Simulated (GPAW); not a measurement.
# GaAs (F-43m) in GPAW: a series of runs

Aim: see how the results for GaAs move with the level of theory and the settings. Levels: OLYP, revPBE+D4, PBE. Tasks: equation of state.

All numbers are computed with GPAW 26.7.0; they aren't measurements. Logs are shortened: lines on timing, memory, paths and dates and some standing lists are left out, and cuts for length are marked. The log counts tension as positive stress, the text compression.

**1. The crystal as given**

The structure is cubic, space group F-43m (No. 216). The conventional cell has a = 5.654 Å, b = 5.654 Å, c = 5.654 Å, α = 90.00°, β = 90.00°, γ = 90.00°. As (site symmetry -43m) is surrounded by 4 Ga at 2.45 Å. Around Ga (site symmetry -43m) lie 4 As at 2.45 Å.

**2. Equation of state, OLYP**

run.py

```python
from ase import Atoms
from ase.eos import EquationOfState
from ase.io import Trajectory
from ase.units import GPa
from gpaw import GPAW, PW, setup_paths

setup_paths.insert(0, '.')

atoms = Atoms(['As', 'Ga'],
              cell=[[0.0, 2.82685, 2.82685],
                    [2.82685, 0.0, 2.82685],
                    [2.82685, 2.82685, 0.0]],
              scaled_positions=[[0.75, 0.75, 0.75],
                                [0.0, 0.0, 0.0]],
              pbc=True)

traj = Trajectory('eos.traj', 'w')
volumes, energies = [], []
for x in [0.94, 0.96, 0.98, 1.0, 1.02, 1.04, 1.06]:
    a = atoms.copy()
    a.set_cell(atoms.cell * x**(1 / 3), scale_atoms=True)
    calc = GPAW(mode=PW(600),
                xc='GGA_X_OPTX+GGA_C_LYP',
                kpts={'size': (8, 8, 8), 'gamma': True},
                occupations={'name': 'fermi-dirac', 'width': 0.05},
                nbands=11,
                convergence={'density': 1e-05, 'energy': 1e-05},
                eigensolver='davidson',
                maxiter=150,
                txt=f'eos-{x:.2f}.txt')
    a.calc = calc
    energies.append(a.get_potential_energy(force_consistent=True))
    volumes.append(a.get_volume())
    p = -a.get_stress()[:3].mean() / GPa
    calc.write(f'eos-{x:.2f}.gpw')
    traj.write(a)
    print(f'{x:.2f} {volumes[-1]:10.4f} A^3 {energies[-1]:14.6f} eV {p:9.3f} GPa', flush=True)

v0, e0, B = EquationOfState(volumes, energies, eos='birchmurnaghan').fit()
print(f'V0 = {v0:.4f} A^3, E0 = {e0:.6f} eV, B0 = {B / GPa:.2f} GPa')
```

Potentials or basis: PAW data sets generated in the run's folder for this functional, pw.

Command:

```bash
gpaw-setup -f GGA_X_OPTX+GGA_C_LYP As Ga
OMP_NUM_THREADS=1 python run.py
```

Output:

```text
__  _  _
 | _ |_)|_||  |
 |__||  | ||/\| - 26.7.0

Input parameters:
  mode=PW(ecut=600.0),
  convergence={'density': 1e-05, 'energy': 1e-05},
  eigensolver=Davidson(niter=2),
  kpts=MonkhorstPack(size=(8, 8, 8), gamma=True),
  maxiter=150,
  nbands=11,
  occupations=Occupations(name='fermi-dirac', width=0.05),
  xc=XC(name='GGA_X_OPTX+GGA_C_LYP')

Diagonalizing LCAO Hamiltonian
Converting LCAO to pw mode

                    As

       Ga

Atoms  # Å, Bohr magnetons
|   | symbol |        x |        y |        z |    initial magnetic moments |
|---|--------|----------|----------|----------|-----------------------------|
| 0 |     As | 4.182967 | 4.182967 | 4.182967 | ( 0.0000,  0.0000,  0.0000) |
| 1 |     Ga | 0.000000 | 0.000000 | 0.000000 | ( 0.0000,  0.0000,  0.0000) |

Unit cell  # Å
| periodic |        x |        y |        z |  lengths |    angles |
|----------|----------|----------|----------|----------|-----------|
|      yes | 0.000000 | 2.788645 | 2.788645 | 3.943739 | 60.000000 |
|      yes | 2.788645 | 0.000000 | 2.788645 | 3.943739 | 60.000000 |
|      yes | 2.788645 | 2.788645 | 0.000000 | 3.943739 | 60.000000 |

Number of symmetries: 24
Symmetry operations  # r_c * U_cc + t_c -> r_c
|    | kind |            matrix            |
|----|------|------------------------------|
|  0 |  E   |  1, 0, 0,  0, 1, 0,  0, 0, 1 |
|  1 |  σ   |  1, 0, 0,  0, 0, 1,  0, 1, 0 |
|  2 |  σ   |  1, 0,-1,  0, 1,-1,  0, 0,-1 |
|  3 |  C3  |  1, 0,-1,  0, 0,-1,  0, 1,-1 |
|  4 |  C3  |  1,-1, 0,  0,-1, 1,  0,-1, 0 |
|  5 |  σ   |  1,-1, 0,  0,-1, 0,  0,-1, 1 |
|  6 |  σ   |  0, 1, 0,  1, 0, 0,  0, 0, 1 |
|  7 |  C3  |  0, 1, 0,  0, 0, 1,  1, 0, 0 |
|  8 |  C2  |  0, 1,-1,  1, 0,-1,  0, 0,-1 |
|  9 |  S4  |  0, 1,-1,  0, 0,-1,  1, 0,-1 |
| 10 |  C3  |  0, 0, 1,  1, 0, 0,  0, 1, 0 |
| 11 |  σ   |  0, 0, 1,  0, 1, 0,  1, 0, 0 |
| 12 |  S4  |  0, 0,-1,  1, 0,-1,  0, 1,-1 |
| 13 |  C3  |  0, 0,-1,  0, 1,-1,  1, 0,-1 |
| 14 |  S4  |  0,-1, 1,  1,-1, 0,  0,-1, 0 |
| 15 |  C2  |  0,-1, 1,  0,-1, 0,  1,-1, 0 |
| 16 |  C3  |  0,-1, 0,  1,-1, 0,  0,-1, 1 |
| 17 |  S4  |  0,-1, 0,  0,-1, 1,  1,-1, 0 |
| 18 |  S4  | -1, 1, 0, -1, 0, 1, -1, 0, 0 |
| 19 |  C3  | -1, 1, 0, -1, 0, 0, -1, 0, 1 |
| 20 |  C3  | -1, 0, 1, -1, 1, 0, -1, 0, 0 |
| 21 |  S4  | -1, 0, 1, -1, 0, 0, -1, 1, 0 |
| 22 |  σ   | -1, 0, 0, -1, 1, 0, -1, 0, 1 |
| 23 |  C2  | -1, 0, 0, -1, 0, 1, -1, 1, 0 |

BZ-sampling:
  Number of BZ points: 512
  Number of IBZ points: 29

  Monkhorst-Pack size: [8, 8, 8]
  Monkhorst-Pack shift: [0.0625, 0.0625, 0.0625]

K-points  # in reciprocal-cell coordinates
|     |                                coordinates |     weight |
|-----|--------------------------------------------|------------|
|   0 | (  0.00000000,   0.00000000,   0.00000000) | 0.00195312 |
|   1 | (  0.12500000,   0.12500000,   0.00000000) | 0.01171875 |
|   2 | (  0.12500000,   0.12500000,   0.12500000) | 0.01562500 |
|   3 | (  0.25000000,   0.12500000,   0.12500000) | 0.02343750 |
|   4 | (  0.25000000,   0.25000000,   0.00000000) | 0.01171875 |
|   5 | (  0.25000000,   0.25000000,   0.12500000) | 0.04687500 |
|   6 | (  0.25000000,   0.25000000,   0.25000000) | 0.01562500 |
|   7 | (  0.37500000,   0.25000000,  -0.37500000) | 0.04687500 |
|   8 | (  0.37500000,   0.25000000,   0.12500000) | 0.04687500 |
|   9 | (  0.37500000,   0.25000000,   0.25000000) | 0.04687500 |
| ... |                                            |            |
|  28 | (  0.50000000,   0.50000000,   0.50000000) | 0.00781250 |

Plane wave coefficients: 1459
Cutoff: 600.0 eV

Spin-components: 1 (collinear spins)
Bands:           11
Projectors:      10
Spin-degeneracy: 2
Datatype:        complex128

Parallelization:
  kpt:    1
  domain: 1
  band:   1

Density:
  Valence electrons: 8.0
  Components: 1
  Grid points: [24 24 24]
  Charge: 0.0  # |e|

Potential:
  Grid points: [24 24 24]

species:
  As:
    name:    Arsenic
    Z:       33.0
    valence: 5
    core:    28
    charge:  0.0  # [|e|]
    compensation charges:
      type: gauss
      rc: 0.33  # [Å]
      lmax: 2
    cutoffs:
      filter: 1.87  # [Å]
      core: 2.96  # [Å]
    projectors
    | kind |    occ | energy [eV] | rcut [Å] |
    |------|--------|-------------|----------|
    |   4s |  2.000 |     -14.308 |    1.058 |
    |   4p |  3.000 |      -5.028 |    1.058 |
    |    s |        |      12.904 |    1.058 |
    |    p |        |      22.184 |    1.058 |
    |    d |        |       0.000 |    1.058 |

    Using partial waves for As as LCAO basis

  Ga:
    name:    Gallium
    Z:       31.0
    valence: 3
    core:    28
    charge:  0.0  # [|e|]
    compensation charges:
      type: gauss
      rc: 0.37  # [Å]
      lmax: 2
    cutoffs:
      filter: 2.06  # [Å]
      core: 4.17  # [Å]
    projectors
    | kind |    occ | energy [eV] | rcut [Å] |
    |------|--------|-------------|----------|
    |   4s |  2.000 |      -8.696 |    1.164 |
    |   4p |  1.000 |      -2.368 |    1.164 |
    |    s |        |      18.515 |    1.164 |
    |    p |        |      24.843 |    1.164 |
    |    d |        |       0.000 |    1.164 |

    Using partial waves for Ga as LCAO basis

Reference energy: -114436.396258  # eV

eigensolver:
  Davidson
  Converge bands: occupied
  niter=2

density mixing:
  MSR1-Mixer
  Pratt-step length: 0.05
  Maximum mixing coefficient: 0.75
  Old densities: 10
  SVD Regularization: 0.005
  Good broyden scale: 1.0
  Trust region scale: 1.0
  Backstep threshold: 4.0
  History deletion threshold: 6.0
  Fourier metric: weight=20.0, sigma=0.015

occupation numbers:
  Fermi-Dirac:
    width: 0.0500  # eV

poisson solver:
  ecut: 4800.0  # eV

xc functional:
  name: GGA_X_OPTX+GGA_C_LYP with 2 nearest neighbor stencil

convergence criteria:
- Maximum integral of absolute [dens]ity change: 1e-05 electrons / valence electron
- Maximum [total energy] change in last 3 cyles: 1e-05 eV / valence electron
- Maximum integral of absolute [eigenst]ate change: 4e-08 eV^2 / valence electron
maximum number of iterations: 150

SCF iterations
|iter     | |      energy | eigst |  dens |
|---------|-|-------------|-------|-------|
|iter:   1| |   -6.935136 | -0.64 |       |
|iter:   2| |   -6.924016 | -2.90 | -0.88 |
|iter:   3| |   -6.910659 | -2.03 | -0.91 |
|iter:   4| |   -6.921825 | -3.14 | -1.52 |
|iter:   5| |   -6.924738 | -3.74 | -1.96 |
|iter:   6| |   -6.925062 | -4.59 | -2.60 |
|iter:   7| |   -6.925084 | -5.59 | -3.28 |
|iter:   8| |   -6.925086c| -6.54 | -3.91 |
|iter:   9| |   -6.925087c| -7.42c| -4.54 |
|iter:  10| |   -6.925087c| -8.01c| -4.96 |
|iter:  11| |   -6.925087c| -9.70c| -5.77c|

Converged in 11 steps
Energy contributions relative to reference atoms: (reference = -114436.396258)

Energy contributions:
  Kinetic:          32.198450
  Coulomb:         -27.775662
  Zero:             -0.006467
  External:          0.000000
  Xc:              -11.341407
  Entropy:          -0.000000
  Spinorbit:         0.000000
  ----------------------------
  Free energy:      -6.925087
  Extrapolated:     -6.925087

dipole moment: (-10.566548, -10.566548, -10.566548)  # |e|*Ang

Fermi level: 6.146
Eigenvalues  # (at kpt = [0.000, 0.000, 0.000])
| band index |      eig [eV] | occ [0-2] |
|------------|---------------|-----------|
|          0 |        -7.359 |     2.000 |
|          1 |         5.527 |     2.000 |
|          2 |         5.527 |     2.000 |
|          3 |         5.527 |     2.000 |
|          4 |         6.711 |     0.000 |
|          5 |         9.405 |     0.000 |
|          6 |         9.405 |     0.000 |
|          7 |         9.405 |     0.000 |
|          8 |        14.025 |     0.000 |
|          9 |        15.688 |     0.000 |
|         10 |        15.964 |     0.000 |

Gap: 1.184 eV
Transition (v -> c):
  (s=0, k=0, n=3, [0.00, 0.00, 0.00]) -> (s=0, k=0, n=4, [0.00, 0.00, 0.00])
No difference between direct/indirect transitions

Stress tensor  # eV/Ang^3
|         x |         y |         z |
|-----------|-----------|-----------|
| -0.056623 |  0.000000 |  0.000000 |
|  0.000000 | -0.056623 | -0.000000 |
|  0.000000 | -0.000000 | -0.056623 |

# Writing to eos-0.96.gpw (mode='')
```

Wall time 71 s (1 thread of Arm Neoverse V1, shared host); peak memory 0.22 GiB.

What came out:

```yaml
Equilibrium_volume: "24.43 Å³/atom (rough: see the caveat)"
Bulk_modulus: 58 GPa (rough)
```

Energy against volume, from the lowest point:
```
volume (Å³/atom)  energy (meV/atom)
          21.234              96.17
          21.686              67.59
          22.138              44.75
          22.590              27.07
          23.041              14.03
          23.493               5.15
          23.945               0.00
```

Caveat: the minimum lies near or beyond the end of the volumes run.

**3. Equation of state, revPBE+D4**

Edit run.py of step 2 so:

```diff
@@ -1,2 +1,3 @@
 from ase import Atoms
+from ase.calculators.mixing import SumCalculator
 from ase.eos import EquationOfState
@@ -4,5 +5,4 @@
 from ase.units import GPa
-from gpaw import GPAW, PW, setup_paths
-
-setup_paths.insert(0, '.')
+from dftd4.ase import DFTD4
+from gpaw import GPAW, PW
 
@@ -22,3 +22,3 @@
     calc = GPAW(mode=PW(600),
-                xc='GGA_X_OPTX+GGA_C_LYP',
+                xc='revPBE',
                 kpts={'size': (8, 8, 8), 'gamma': True},
@@ -27,7 +27,6 @@
                 convergence={'density': 1e-05, 'energy': 1e-05},
-                eigensolver='davidson',
                 maxiter=150,
                 txt=f'eos-{x:.2f}.txt')
-    a.calc = calc
-    energies.append(a.get_potential_energy(force_consistent=True))
+    a.calc = SumCalculator([calc, DFTD4(method='revpbe')])
+    energies.append(a.get_potential_energy())
     volumes.append(a.get_volume())
```

Potentials or basis: the program's PAW data sets (release 1.2.1) made for this functional, pw.

Command:

```bash
OMP_NUM_THREADS=1 python run.py
```

Output:

```text
__  _  _
 | _ |_)|_||  |
 |__||  | ||/\| - 26.7.0

Input parameters:
  mode=PW(ecut=600.0),
  convergence={'density': 1e-05, 'energy': 1e-05},
  kpts=MonkhorstPack(size=(8, 8, 8), gamma=True),
  maxiter=150,
  nbands=11,
  occupations=Occupations(name='fermi-dirac', width=0.05),
  xc=XC(name='revPBE')

Diagonalizing LCAO Hamiltonian
Converting LCAO to pw mode

                    As

       Ga

Atoms  # Å, Bohr magnetons
|   | symbol |        x |        y |        z |    initial magnetic moments |
|---|--------|----------|----------|----------|-----------------------------|
| 0 |     As | 4.182967 | 4.182967 | 4.182967 | ( 0.0000,  0.0000,  0.0000) |
| 1 |     Ga | 0.000000 | 0.000000 | 0.000000 | ( 0.0000,  0.0000,  0.0000) |

Unit cell  # Å
| periodic |        x |        y |        z |  lengths |    angles |
|----------|----------|----------|----------|----------|-----------|
|      yes | 0.000000 | 2.788645 | 2.788645 | 3.943739 | 60.000000 |
|      yes | 2.788645 | 0.000000 | 2.788645 | 3.943739 | 60.000000 |
[... 173 lines left out ...]

Converged in 9 steps
Energy contributions relative to reference atoms: (reference = -114396.396665)

Energy contributions:
  Kinetic:          32.904797
  Coulomb:         -28.790161
  Zero:              0.014142
  External:          0.000000
  Xc:              -11.674273
  Entropy:          -0.000000
  Spinorbit:         0.000000
  ----------------------------
  Free energy:      -7.545495
  Extrapolated:     -7.545495

dipole moment: (-10.683804, -10.683804, -10.683804)  # |e|*Ang

Fermi level: 5.958
Eigenvalues  # (at kpt = [0.000, 0.000, 0.000])
| band index |      eig [eV] | occ [0-2] |
|------------|---------------|-----------|
|          0 |        -7.538 |     2.000 |
|          1 |         5.433 |     2.000 |
|          2 |         5.433 |     2.000 |
|          3 |         5.433 |     2.000 |
|          4 |         6.427 |     0.000 |
|          5 |         9.237 |     0.000 |
|          6 |         9.237 |     0.000 |
|          7 |         9.237 |     0.000 |
|          8 |        13.370 |     0.000 |
|          9 |        15.594 |     0.000 |
|         10 |        15.595 |     0.000 |

Gap: 0.993 eV
Transition (v -> c):
  (s=0, k=0, n=3, [0.00, 0.00, 0.00]) -> (s=0, k=0, n=4, [0.00, 0.00, 0.00])
No difference between direct/indirect transitions

Stress tensor  # eV/Ang^3
|         x |         y |         z |
|-----------|-----------|-----------|
| -0.059736 |  0.000000 |  0.000000 |
|  0.000000 | -0.059736 | -0.000000 |
|  0.000000 | -0.000000 | -0.059736 |

# Writing to eos-0.96.gpw (mode='')
```

Wall time 73 s (1 thread of Arm Neoverse V1, shared host); peak memory 0.21 GiB.

What came out:

| Quantity | Value |
| --- | --- |
| Equilibrium volume | 22.73 Å³/atom |
| Bulk modulus | 74 GPa |
| Pressure derivative of the bulk modulus | 4.8 |

Energy against volume, from the lowest point:
| volume (Å³/atom) | energy (meV/atom) |
| --- | --- |
| 21.234 | 25.58 |
| 21.686 | 11.87 |
| 22.138 | 3.55 |
| 22.590 | 0.00 |
| 23.041 | 0.77 |
| 23.493 | 5.33 |
| 23.945 | 13.29 |

Zero-point motion and thermal expansion aren't in these numbers.

**4. Equation of state, PBE**

run.py

```python
from ase.eos import EquationOfState
from ase.io import Trajectory, read
from ase.units import GPa
from gpaw import GPAW

atoms = read('POSCAR')

traj = Trajectory('eos.traj', 'w')
volumes, energies = [], []
for x in [0.94, 0.96, 0.98, 1.0, 1.02, 1.04, 1.06]:
    a = atoms.copy()
    a.set_cell(atoms.cell * x**(1 / 3), scale_atoms=True)
    calc = GPAW(mode='lcao',
                h=0.18,
                basis='szp(dzp)',
                xc='PBE',
                kpts={'size': (8, 8, 8), 'gamma': True},
                occupations={'name': 'fermi-dirac', 'width': 0.05},
                convergence={'density': 1e-05, 'energy': 1e-05},
                maxiter=150,
                txt=f'eos-{x:.2f}.txt')
    a.calc = calc
    energies.append(a.get_potential_energy(force_consistent=True))
    volumes.append(a.get_volume())
    calc.write(f'eos-{x:.2f}.gpw')
    traj.write(a)
    print(f'{x:.2f} {volumes[-1]:10.4f} A^3 {energies[-1]:14.6f} eV', flush=True)

v0, e0, B = EquationOfState(volumes, energies, eos='birchmurnaghan').fit()
print(f'V0 = {v0:.4f} A^3, E0 = {e0:.6f} eV, B0 = {B / GPa:.2f} GPa')
```

POSCAR

```
GaAs
1.0
    0.0000000000      2.8268500000      2.8268500000
    2.8268500000      0.0000000000      2.8268500000
    2.8268500000      2.8268500000      0.0000000000
As Ga
1 1
Direct
    0.7500000000      0.7500000000      0.7500000000
    0.0000000000      0.0000000000      0.0000000000
```

Potentials or basis: GPAW PAW data sets (gpaw-data 1.2.1), lcao:szp(dzp).

Command:

```bash
OMP_NUM_THREADS=1 python run.py
```

Wall time 4.1 min (1 thread of Arm Neoverse V1, shared host); peak memory 0.24 GiB.

The run converged, but some of its settings lie outside the range that counts as converged, so its numbers aren't taken as properties of the crystal.

Results:

| Quantity | Value |
| --- | --- |
| Equilibrium volume | 24.21 Å³/atom (rough: see the caveat) |
| Bulk modulus | 92 GPa (rough) |

Caveat: the energies scatter about the fit; the fit is doubtful: noisy points or a state that changes with volume; the minimum lies near or beyond the end of the volumes run; the basis of atomic orbitals isn't converged, which shifts pressures, moduli and gaps.
